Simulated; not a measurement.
**C: a jump into a vacancy on the C sites**

The task, for C: find the energy that an atom of C needs to jump into a neighbouring vacancy.

Computed with an electronic-structure code (DFT PBE, scalar-relativistic, plane waves, PAW, unless a step's input says otherwise).

3 further runs of the same task are left out: 1 that didn't finish, 2 set aside as unsound or not needed.

**1. Starting point**

It takes space group F-43m (No. 216, cubic). Conventional cell: a = 7.143 Å, b = 7.143 Å, c = 7.143 Å, α = 90.00°, β = 90.00°, γ = 90.00°. C (site symmetry 2mm) has 4 C at 1.55 Å as nearest neighbours. C (site symmetry -43m) is surrounded by 4 C at 1.55 Å. C (site symmetry 3m) is surrounded by 3 C at 1.55 Å. C (site symmetry 3m) is surrounded by 4 C at 1.55 Å.

As a file:

```cif
data_structure
_symmetry_space_group_name_H-M 'F-43m'
_symmetry_Int_Tables_number 216
_cell_length_a 7.1430
_cell_length_b 7.1430
_cell_length_c 7.1430
_cell_angle_alpha 90.000
_cell_angle_beta 90.000
_cell_angle_gamma 90.000
_cell_volume 364.45
loop_
_atom_site_label
_atom_site_type_symbol
_atom_site_symmetry_multiplicity
_atom_site_Wyckoff_symbol
_atom_site_fract_x
_atom_site_fract_y
_atom_site_fract_z
_atom_site_occupancy
C1 C 24 g 0.50000 0.75000 0.25000 1
C2 C 4 a 0.00000 0.50000 0.50000 1
C3 C 16 e 0.62500 0.62500 0.37500 1
C4 C 16 e 0.37500 0.87500 0.37500 1
```

It is built from the cell relaxed beforehand with the same method (5.69 Å³/atom).

**2. The vacancy and the jump**

The supercell lacks one C atom, at fractional position (0.750, 0.250, 0.250), and holds 15 atoms. Atom 8 (C), 1.55 Å away, is to jump into the empty site. The cell is fixed.

**3. Relaxing around the vacancy**

input.yaml reads:

```yaml
crystal:
  lattice:
    - [-3.571475064, -3.571475064, 0.0]
    - [0.0, -3.571475064, 3.571475064]
    - [-3.571475064, 0.0, 3.571475064]
  atoms:
    - { symbol: C, position: [0.25, 0.25, 0.25] }
    - { symbol: C, position: [0.75, 0.75, 0.25] }
    - { symbol: C, position: [0.25, 0.75, 0.25] }
    - { symbol: C, position: [0.75, 0.25, 0.75] }
    - { symbol: C, position: [0.25, 0.25, 0.75] }
    - { symbol: C, position: [0.75, 0.75, 0.75] }
    - { symbol: C, position: [0.25, 0.75, 0.75] }
    - { symbol: C, position: [0.375, 0.375, 0.375] }
    - { symbol: C, position: [0.875, 0.375, 0.375] }
    - { symbol: C, position: [0.375, 0.875, 0.375] }
    - { symbol: C, position: [0.875, 0.875, 0.375] }
    - { symbol: C, position: [0.375, 0.375, 0.875] }
    - { symbol: C, position: [0.875, 0.375, 0.875] }
    - { symbol: C, position: [0.375, 0.875, 0.875] }
    - { symbol: C, position: [0.875, 0.875, 0.875] }
basis:
  ecutwfc: 420
kpoints:
  mp_grid: { grid: [4, 4, 4] }
hamiltonian:
  xc: pbe
scf:
  occupations: { method: gaussian, width: 0.05 }
output:
  forces: true
  stress: true
  eigenvalues: true
  write_density: true
  write_potential: true
  elf: true
  volumetric_format: npy
relax:
  adjacent_minimum: "off"
  f_tol: 0.02
  max_steps: 50
```

Command:

```sh
dft run input.yaml --threads 4 --pin off --max-ram 9216MiB --backend cpu --events-out ev --progress --plain --runs-dir out
```

The program printed:

```text
Warning: output.stress: scf.convergence.dr2_threshold = 1e-7 eV (the SCF's general default) is looser than the 1.5e-9 eV advised for a printed stress (1e-10 eV for each atom of the cell: 15). What an SCF threshold leaves in a stress goes as its square root, and in the free energy as the threshold itself, and one threshold admits the most on a small cell: of the crystals measured, under no hybrid functional and no lock of the moments, on runs that ended without the residual-converged pass, on stresses that held no estimate of that error, the worst erred by over 100 MPa in a component at 1e-7 eV an atom and by under 5 at 1e-10. Every solve of this run answers to scf.convergence.dr2_threshold, and the tensor of one is reported: a single SCF on the reported geometry and on this run's grids (its basis.xc_grid and basis.ecutrho_ratio typed), with scf.convergence.dr2_threshold at 1.5e-9 eV or tighter, prints it and tightens no other solve. Else set scf.convergence.dr2_threshold to 1.5e-9 eV or tighter. The threshold is an SCF's pass mark: one that does not reach it within its budget of iterations ends unconverged, or closes short of it on a stop that the run arms, and scf.convergence.dr2_threshold's page says what that costs each kind of run
Warning: RAYON_NUM_THREADS=4 ignored (pool sized by the plan → 4); use --threads N
Engine: dft, x86_64-unknown-linux-gnu
Pseudopotentials: kind: paw
Pseudopotential: C, paw, valence charge 4, recommended cutoff 420 eV (normal), C.paw
Functional definition: PBE
  parameter kappa = 0.804
  parameter beta = 0.06672455060314922
  exchange = pbe_x(kappa = kappa, mu = beta*pi^2/3)
  correlation = pbe_c(beta = beta)
Crystal: 15 atoms, lattice volume = 91.111 Å³
Basis set: ecut = 420 eV, 1807 PW (Γ), exchange–correlation on 72×72×72 points (8 copies of the dense FFT grid, shifted against one another)
Bands: 45, of which v1, the nominal top of the filled ones, is band 30 counted from 1 (29 counted from 0)
Symmetry: 24 space group operations
Space group: F-43m (ITA 216), of the structure as read, at distance tolerance 4.5e-5 Å
k-points: 8 of 64 (time reversal used)
Non-local potential: C, projectors of the file, l = 0: 2, l = 1: 2, l = 2: 1
PAW form: soft (Blöchl's): semilocal exchange-correlation on the pseudo side does not see the compensation charge
PAW one-centre angular grid: C, 110 points (default); XC on 64 Gauss nodes
Initial density: superposition of atomic densities (neutral atoms: chi_scale 0, normalization atom), corrected by the library's trained network
Initial wavefunctions: pseudopotential atomic-orbital guess
Functional: x = pbe(κ = 0.804, μ = 0.2195149727645171), c = pbe(β = 0.06672455060314922)
SCF iter   1: F=—  HF=-3756.181989 eV  |F-HF|=—  |Δ(HF+E_count)|=         —  Δρ=6.59e-3  dr2=2.01e-2  ethr=1.77e-3  ⟨swp⟩=6.1  Hψ=1571  notcnv=0  defer=28
preconditioner: auto → Resta (q_TF=auto, 2.545 Å⁻¹)  ε∞=4.5  [insulator: Δε(μ)=0.086 eV  Ē_g=16.002 eV  σ=0.050 eV  W_gap=0.77  n_scr=26 (ndim 8)  ℏωp=30.1 eV  f_vac=0.000  D(μ)=3.81/eV (n_scr^D=26)  ε∞_Penn≈4.5]
SCF iter   2: F=—  HF=-3756.181565 eV  |F-HF|=—  |Δ(HF+E_count)|=   4.23e-4  Δρ=3.58e-3  dr2=6.38e-3  ethr=3.35e-5  ⟨swp⟩=1.6  Hψ=457  notcnv=0  defer=45
SCF iter   3: F=—  HF=-3756.182003 eV  |F-HF|=—  |Δ(HF+E_count)|=   4.38e-4  Δρ=4.03e-4  dr2=1.18e-4  ethr=1.06e-5  ⟨swp⟩=2.6  Hψ=538  notcnv=0  defer=45
iter 4 did not close the SCF: its close was put off for the readings that it lacked (scf_convergence_deferred on its scf_iter line)
SCF iter   4: F=-3756.182047 eV  HF=-3756.182045 eV  |F-HF|=2.14e-6  |Δ(HF+E_count)|=   4.18e-5  Δρ=8.82e-5  dr2=4.15e-6  ethr=1.97e-7  ⟨swp⟩=2.9  Hψ=547  notcnv=0  defer=45
iter 5 did not close the SCF: its close was put off for the readings that it lacked (scf_convergence_deferred on its scf_iter line)
SCF iter   5: F=-3756.182048 eV  HF=-3756.182048 eV  |F-HF|=2.06e-8  |Δ(HF+E_count)|=   2.96e-6  Δρ=8.31e-6  dr2=3.38e-8  ethr=6.92e-9  ⟨swp⟩=2.0  Hψ=531  notcnv=0  defer=45
SCF iter   6: F=-3756.182048 eV  HF=-3756.182048 eV  |F-HF|=1.01e-9  |Δ(HF+E_count)|=   2.53e-8  Δρ=1.58e-6  dr2=1.22e-9  ethr=5.63e-11  ⟨swp⟩=14.8  Hψ=2497  notcnv=0
SCF 1 converged in 6 iterations: F = -3756.182048 eV  dr2 = 1.22e-9
relax step   1: F+E_penalty+E_count = -3756.18204786 eV  Δ(F+E_penalty+E_count) = +0.000e0 eV  max|allowed force component| = 1.811e0 eV/Å  Δτ_max = 0.0000 Å  (6 SCF iters, dr2 threshold 1.00e-5 eV, accepted)
Initial density: handed on by an earlier stage of this run
Initial wavefunctions: those handed on with the density
iter 1 solved again at ethr=1.41e-4 eV; its pass at ethr=3.10e-3 eV (dr2=8.48e-2 eV) is discarded
SCF iter   1: F=—  HF=-3756.862854 eV  |F-HF|=—  |Δ(HF+E_count)|=         —  Δρ=1.14e-2  dr2=8.72e-2  ethr=1.41e-4  ⟨swp⟩=2.0  Hψ=1350  notcnv=0  defer=66
preconditioner: auto → Resta (q_TF=auto, 2.545 Å⁻¹)  ε∞=4.5  [insulator: Δε(μ)=0.143 eV  Ē_g=16.188 eV  σ=0.050 eV  W_gap=0.91  n_scr=26 (ndim 8)  ℏωp=30.1 eV  f_vac=0.000  D(μ)=1.72/eV (n_scr^D=14)  ε∞_Penn≈4.5]
SCF iter   2: F=—  HF=-3756.845840 eV  |F-HF|=—  |Δ(HF+E_count)|=   1.70e-2  Δρ=5.65e-3  dr2=2.02e-2  ethr=1.41e-4  ⟨swp⟩=2.4  Hψ=473  notcnv=0  defer=66
SCF iter   3: F=—  HF=-3756.840843 eV  |F-HF|=—  |Δ(HF+E_count)|=   5.00e-3  Δρ=7.30e-4  dr2=7.08e-4  ethr=3.36e-5  ⟨swp⟩=2.1  Hψ=486  notcnv=0  defer=66
SCF iter   4: F=—  HF=-3756.840693 eV  |F-HF|=—  |Δ(HF+E_count)|=   1.50e-4  Δρ=1.70e-4  dr2=2.07e-5  ethr=1.18e-6  ⟨swp⟩=2.1  Hψ=547  notcnv=0  defer=66
iter 5 did not close the SCF: its close was put off for the readings that it lacked (scf_convergence_deferred on its scf_iter line)
SCF iter   5: F=-3756.840692 eV  HF=-3756.840692 eV  |F-HF|=1.74e-7  |Δ(HF+E_count)|=   8.94e-7  Δρ=2.52e-5  dr2=4.67e-7  ethr=3.46e-8  ⟨swp⟩=2.6  Hψ=550  notcnv=0  defer=66
SCF iter   6: F=-3756.840692 eV  HF=-3756.840692 eV  |F-HF|=5.32e-9  |Δ(HF+E_count)|=   2.54e-7  Δρ=4.22e-6  dr2=8.92e-9  ethr=7.78e-10  ⟨swp⟩=18.8  Hψ=2922  notcnv=0
SCF 2 converged in 6 iterations: F = -3756.840692 eV  dr2 = 8.92e-9
relax step   2: F+E_penalty+E_count = -3756.84069239 eV  Δ(F+E_penalty+E_count) = -6.586e-1 eV  max|allowed force component| = 6.296e-1 eV/Å  Δτ_max = 0.0886 Å  (6 SCF iters, dr2 threshold 1.00e-4 eV, accepted)
SCF iter   1: F=—  HF=-3756.890521 eV  |F-HF|=—  |Δ(HF+E_count)|=         —  Δρ=5.06e-3  dr2=2.21e-2  ethr=1.00e-4  ⟨swp⟩=3.0  Hψ=837  notcnv=0  defer=66
preconditioner: auto → Resta (q_TF=auto, 2.545 Å⁻¹)  ε∞=4.5  [insulator: Δε(μ)=0.152 eV  Ē_g=16.216 eV  σ=0.050 eV  W_gap=0.91  n_scr=26 (ndim 8)  ℏωp=30.1 eV  f_vac=0.000  D(μ)=1.68/eV (n_scr^D=14)  ε∞_Penn≈4.5]
SCF iter   2: F=—  HF=-3756.885563 eV  |F-HF|=—  |Δ(HF+E_count)|=   4.96e-3  Δρ=2.31e-3  dr2=3.80e-3  ethr=3.68e-5  ⟨swp⟩=1.5  Hψ=456  notcnv=0  defer=66
SCF iter   3: F=—  HF=-3756.884557 eV  |F-HF|=—  |Δ(HF+E_count)|=   1.01e-3  Δρ=3.00e-4  dr2=4.86e-5  ethr=6.34e-6  ⟨swp⟩=2.0  Hψ=444  notcnv=0  defer=66
iter 4 did not close the SCF: its close was put off for the readings that it lacked (scf_convergence_deferred on its scf_iter line)
SCF iter   4: F=-3756.884561 eV  HF=-3756.884563 eV  |F-HF|=1.88e-6  |Δ(HF+E_count)|=   5.20e-6  Δρ=5.12e-5  dr2=2.95e-6  ethr=8.11e-8  ⟨swp⟩=2.0  Hψ=518  notcnv=0  defer=66
iter 5 did not close the SCF: its close was put off for the readings that it lacked (scf_convergence_deferred on its scf_iter line)
SCF iter   5: F=-3756.884562 eV  HF=-3756.884562 eV  |F-HF|=1.91e-8  |Δ(HF+E_count)|=   4.64e-7  Δρ=9.00e-6  dr2=6.71e-8  ethr=4.91e-9  ⟨swp⟩=2.1  Hψ=464  notcnv=0  defer=66
SCF iter   6: F=-3756.884562 eV  HF=-3756.884562 eV  |F-HF|=1.49e-10  |Δ(HF+E_count)|=   4.68e-8  Δρ=1.77e-6  dr2=2.05e-9  ethr=1.12e-10  ⟨swp⟩=14.6  Hψ=2661  notcnv=0
SCF 3 converged in 6 iterations: F = -3756.884562 eV  dr2 = 2.05e-9
relax step   3: F+E_penalty+E_count = -3756.88456223 eV  Δ(F+E_penalty+E_count) = -4.387e-2 eV  max|allowed force component| = 8.717e-2 eV/Å  Δτ_max = 0.0205 Å  (6 SCF iters, dr2 threshold 2.48e-5 eV, accepted)
[... 10 lines left out ...]
relax step   4: F+E_penalty+E_count = -3756.88510781 eV  Δ(F+E_penalty+E_count) = -5.456e-4 eV  max|allowed force component| = 5.580e-3 eV/Å  Δτ_max = 0.0015 Å  (6 SCF iters, dr2 threshold 4.75e-7 eV, accepted)
iter 1 solved again at ethr=1.00e-12 eV; its pass at ethr=3.10e-3 eV (dr2=1.35e-11 eV) is discarded
SCF iter   1: F=—  HF=-3756.885105 eV  |F-HF|=—  |Δ(HF+E_count)|=         —  Δρ=1.55e-7  dr2=1.35e-11  ethr=1.00e-12  ⟨swp⟩=1.9  Hψ=1092  notcnv=0
preconditioner: auto → Resta (q_TF=auto, 2.545 Å⁻¹)  ε∞=4.5  [insulator: Δε(μ)=0.152 eV  Ē_g=16.212 eV  σ=0.050 eV  W_gap=0.91  n_scr=26 (ndim 8)  ℏωp=30.1 eV  f_vac=0.000  D(μ)=1.68/eV (n_scr^D=14)  ε∞_Penn≈4.5]
iter 2 did not close the SCF: its close was put off for the readings that it lacked (scf_convergence_deferred on its scf_iter line)
SCF iter   2: F=-3756.885108 eV  HF=-3756.885108 eV  |F-HF|=0.00e0  |Δ(HF+E_count)|=   2.65e-6  Δρ=8.57e-8  dr2=4.21e-12  ethr=1.00e-12  ⟨swp⟩=2.0  Hψ=518  notcnv=0
iter 3 did not close the SCF: its close was put off for the readings that it lacked (scf_convergence_deferred on its scf_iter line)
SCF iter   3: F=-3756.885108 eV  HF=-3756.885108 eV  |F-HF|=4.55e-13  |Δ(HF+E_count)|=  1.82e-12  Δρ=2.35e-8  dr2=3.78e-13  ethr=1.00e-12  ⟨swp⟩=1.0  Hψ=292  notcnv=0
iter 4 did not close the SCF: its close was put off for the readings that it lacked (scf_convergence_deferred on its scf_iter line)
SCF iter   4: F=-3756.885108 eV  HF=-3756.885108 eV  |F-HF|=0.00e0  |Δ(HF+E_count)|=    0.00e0  Δρ=1.02e-8  dr2=7.26e-14  ethr=1.00e-12  ⟨swp⟩=1.0  Hψ=292  notcnv=0
iter 5 did not close the SCF: its close was put off for the readings that it lacked (scf_convergence_deferred on its scf_iter line)
SCF iter   5: F=-3756.885108 eV  HF=-3756.885108 eV  |F-HF|=9.09e-13  |Δ(HF+E_count)|=  4.55e-13  Δρ=8.53e-9  dr2=5.64e-14  ethr=1.00e-12  ⟨swp⟩=1.0  Hψ=292  notcnv=0
SCF iter   6: F=-3756.885108 eV  HF=-3756.885108 eV  |F-HF|=9.09e-13  |Δ(HF+E_count)|=  4.55e-13  Δρ=1.75e-9  dr2=1.83e-15  ethr=1.00e-12  ⟨swp⟩=4.0  Hψ=1084  notcnv=0
SCF 5 converged in 6 iterations: F = -3756.885108 eV  dr2 = 1.83e-15
relax step   5: F+E_penalty+E_count = -3756.88510781 eV  Δ(F+E_penalty+E_count) = -5.457e-12 eV  max|allowed force component| = 5.578e-3 eV/Å  Δτ_max = 0.0000 Å  (6 SCF iters, accepted)
SCF converged after 6 iterations
Free energy (F): -3756.885108 eV
Harris-Foulkes:  -3756.885108 eV  (|F-HF|=9.09e-13)
Internal energy: -3756.883006 eV  (E = F + TS)
E sigma→0 (E₀):  -3756.884057 eV
Entropy (-TS):   -0.002102 eV (-0.140 meV/atom)
Fermi energy:    13.764296 eV
--- Per-component energies (eV) ---
  E_band       = 194.148724
  E_kinetic    = 1367.437623
  E_local      = -1112.800193  (includes V_loc(G=0)·N_el)
  E_nonlocal   = 401.838530
  E_hartree    = 268.069844
  E_xc         = -725.809203
  E_vxc        = -900.521985  (∫ρ·V_xc dr)
  E_paw        = -1486.784900  (= ΣΔE_a)
  E_vpaw       = -97.945060  (= ΣTr[D̂ρ^β])
  E_aug_tail   = 0.000121  (compensation charges beyond the density's cutoff)
  E_ewald      = -2468.834828
  E_smearing   = -0.002102  (= −TS)
  E_closure    = -0.000000  (closes the sum)
  Σ components = -3756.885108   (vs F -3756.885108, Δ=0.00e0)
--- Forces (eV/Å), atoms counted from 1 ---
  atom   1  C     -0.00000000    -0.00000000     0.00557839
  atom   2  C     -0.00557839    -0.00000000    -0.00000000
  atom   3  C     -0.00000000     0.00557839    -0.00000000
  atom   4  C     -0.00000000    -0.00557839     0.00000000
  atom   5  C      0.00557839     0.00000000    -0.00000000
  atom   6  C     -0.00000000    -0.00000000    -0.00557839
  atom   7  C     -0.00000000    -0.00000000     0.00000000
  atom   8  C     -0.00279981    -0.00279981    -0.00279981
  atom   9  C      0.00279981     0.00279981    -0.00279981
  atom  10  C     -0.00039752     0.00039752     0.00039752
  atom  11  C      0.00279981    -0.00279981     0.00279981
  atom  12  C      0.00039752    -0.00039752     0.00039752
  atom  13  C     -0.00279981     0.00279981     0.00279981
  atom  14  C      0.00039752     0.00039752    -0.00039752
  atom  15  C     -0.00039752    -0.00039752    -0.00039752
  max |Σ_I F_I| component: 4.10e-16 eV/Å
--- Stress (GPa, compression-positive) ---
       -0.274061       0.000000       0.000000
        0.000000      -0.274061       0.000000
        0.000000       0.000000      -0.274061
  P = ⅓ Tr σ = -0.2741 GPa (-2.741 kbar)
--- Band table (eV; the first three rows and the last of 8) ---
  k-point 0: bands = ["-9.1097", "-3.7043", "-3.7043", "-3.7043", "-3.2202", "-1.3635", "-1.2626", "-1.2626", "-1.2626", "-0.8183", "-0.8183", "0.3629", "0.3629", "0.3629", "5.7678", "5.7678", "5.7678", "6.4549", "6.4549", "6.4549", "6.5374", "8.6321", "8.6321", "9.2781", "9.2781", "9.2781", "10.7584", "10.7584", "10.7584", "15.1272", "15.1272", "15.1272", "16.9849", "16.9849", "16.9849", "17.5280", "17.5280", "17.6025", "18.5627", "18.5627", "18.5627", "20.4072", "20.4072", "20.4072", "20.9715"]
  k-point 1: bands = ["-8.7075", "-5.4966", "-3.6961", "-3.6961", "-3.4111", "-2.3498", "-2.3498", "-1.0912", "0.0046", "0.0046", "0.2725", "1.4698", "1.7736", "1.7736", "4.8715", "4.8715", "5.2613", "6.1409", "6.6049", "6.6049", "7.5576", "7.6220", "7.6220", "8.5558", "8.8581", "8.8723", "8.8723", "10.3680", "10.3680", "13.6223", "14.8763", "14.8763", "17.4121", "17.4121", "17.6446", "18.8829", "18.8829", "18.9246", "19.5551", "19.7080", "19.7080", "19.9883", "19.9883", "20.7591", "21.7762"]
  k-point 2: bands = ["-7.7765", "-7.1333", "-3.6565", "-3.5081", "-3.5081", "-3.1212", "-3.1212", "-0.8857", "1.0328", "1.2150", "1.2150", "2.2827", "2.2827", "3.6693", "5.1923", "5.1923", "5.1947", "5.2541", "5.2804", "5.2804", "7.0106", "7.0106", "7.0440", "7.3442", "8.4248", "8.4248", "9.3115", "10.1154", "10.1154", "11.5430", "14.6279", "14.6279", "18.1247", "18.1247", "18.2749", "18.8928", "18.8928", "19.0580", "19.8894", "19.8894", "20.4507", "22.2636", "22.2636", "23.1476", "23.6892"]
  k-point 7: bands = ["-6.9068", "-6.5952", "-6.4368", "-5.1875", "-2.6383", "-2.4849", "-2.1221", "-0.4448", "1.3782", "1.9875", "2.2678", "2.5854", "3.1229", "3.5367", "4.0723", "4.2079", "5.2346", "5.6381", "6.0778", "6.1114", "6.3268", "6.3640", "6.4357", "6.7741", "7.7310", "8.1530", "8.3007", "8.6699", "11.0049", "11.3555", "13.6614", "13.8894", "18.7818", "18.8764", "19.3616", "19.4018", "20.8169", "20.9105", "21.0282", "21.2652", "22.4534", "22.4790", "22.6127", "22.8637", "22.9099"]
--- Relaxed structure (5 steps of the walk, 5 accepted, 0 SCFs on fresh bases) ---
  F+E_penalty+E_count = -3756.88510781 eV   max|allowed force component| = 5.578e-3 eV/Å
  atoms:
    - { symbol: C, position: [0.25074770935655344, 0.24925229064344653, 0.24925229064344653] }
    - { symbol: C, position: [0.7492522906434465, 0.7507477093565534, 0.24925229064344656] }
    - { symbol: C, position: [0.25074770935655344, 0.7507477093565534, 0.24925229064344656] }
    - { symbol: C, position: [0.7492522906434465, 0.24925229064344656, 0.7507477093565534] }
    - { symbol: C, position: [0.25074770935655344, 0.24925229064344656, 0.7507477093565534] }
    - { symbol: C, position: [0.7492522906434466, 0.7507477093565534, 0.7507477093565534] }
    - { symbol: C, position: [0.25, 0.75, 0.75] }
    - { symbol: C, position: [0.3486124532199047, 0.38379584892669844, 0.38379584892669844] }
    - { symbol: C, position: [0.8837958489266984, 0.38379584892669844, 0.38379584892669844] }
    - { symbol: C, position: [0.3747414642981386, 0.8747414642981388, 0.37577560710558355] }
    - { symbol: C, position: [0.8837958489266984, 0.8486124532199049, 0.3837958489266984] }
    - { symbol: C, position: [0.3747414642981386, 0.37577560710558355, 0.8747414642981388] }
    - { symbol: C, position: [0.8837958489266984, 0.3837958489266984, 0.8486124532199049] }
    - { symbol: C, position: [0.3747414642981387, 0.8747414642981387, 0.8747414642981387] }
    - { symbol: C, position: [0.8757756071055837, 0.8747414642981387, 0.8747414642981387] }
```

Wall time 5 s (4 threads of Intel Xeon Platinum 8488C (Sapphire Rapids), shared host); peak memory 0.44 GiB.

Relaxation path:

```
step  E - E(step 1) (eV/cell)  largest force component (eV/Å)
   1                   0.0000                          1.8109
   2                  -0.6586                          0.6296
   3                  -0.7025                          0.0872
   4                  -0.7031                          0.0056
   5                  -0.7031                          0.0056
```

Step 1 is the start.

Density in a lattice plane of the grid's cell (edges 5.05 and 5.05 Å, at 0.376 of the third edge), which holds C.

Values in e/Å³, 12 rows by 12 columns:
```
0.70 0.36 0.49 1.16 1.78 1.54 0.74 0.37 0.47 1.08 1.63 1.42
1.55 0.92 0.81 1.20 1.77 1.78 1.50 0.91 0.81 1.22 1.80 1.76
1.37 1.22 1.17 1.19 1.20 1.16 1.17 1.13 1.16 1.22 1.36 1.35
0.58 0.72 1.07 1.17 0.81 0.49 0.42 0.60 0.99 1.19 0.92 0.64
0.25 0.32 0.72 1.22 0.92 0.36 0.16 0.22 0.59 1.17 1.04 0.48
0.34 0.25 0.58 1.37 1.55 0.70 0.19 0.13 0.38 1.16 1.64 0.94
0.94 0.48 0.64 1.35 1.76 1.42 0.47 0.16 0.26 0.93 1.73 1.61
1.64 1.04 0.92 1.36 1.80 1.63 0.82 0.24 0.17 0.48 1.31 1.73
1.16 1.17 1.19 1.22 1.22 1.08 0.68 0.27 0.14 0.19 0.48 0.93
0.38 0.59 0.99 1.16 0.81 0.47 0.31 0.19 0.14 0.14 0.17 0.26
0.13 0.22 0.60 1.13 0.91 0.37 0.15 0.13 0.19 0.27 0.24 0.16
0.19 0.16 0.42 1.17 1.50 0.74 0.23 0.15 0.31 0.68 0.82 0.47
```
Columns run along the first of these edges and rows up along the second, over one cell in 12 and 12 even steps from the bottom left corner. Atoms in the plane (fractional): C at (0.35, 0.38), C at (0.88, 0.38), C at (0.37, 0.87), C at (0.88, 0.85).

ELF in the same plane.

Ten even steps from '0' (0.05) to '9' (0.89):
```
521235654455421257776677
864457641025764457752247
887668973005997668973005
899768998435999767997314
799866899766899866899745
678765678765678765678765
345677666542235666777654
112468987531001368888642
001358999742000258999752
211246788874100147888764
532345433577520147764345
765467520147752136762004
898678862137874125885114
899878997557886213688656
899866899877886311367877
778765677776664211124566
345666766543332111211223
011368987531000124443210
000258999741000136787531
100136899863100147888874
```
Columns run along the first of these edges and rows up along the second, over one cell in 24 and 20 even steps from the bottom left corner. Atoms in the plane (fractional): C at (0.35, 0.38), C at (0.88, 0.38), C at (0.37, 0.87), C at (0.88, 0.85).

Both are smooth fields of the valence electrons: close to the nuclei they are not physical.

Maxima of ELF outside the ion cores: 0.95 on the C–C line, 0.7 Å from C; 0.80 beside C, off the lines to its neighbours, 0.8 Å from C.

[end of part 1 of 3]
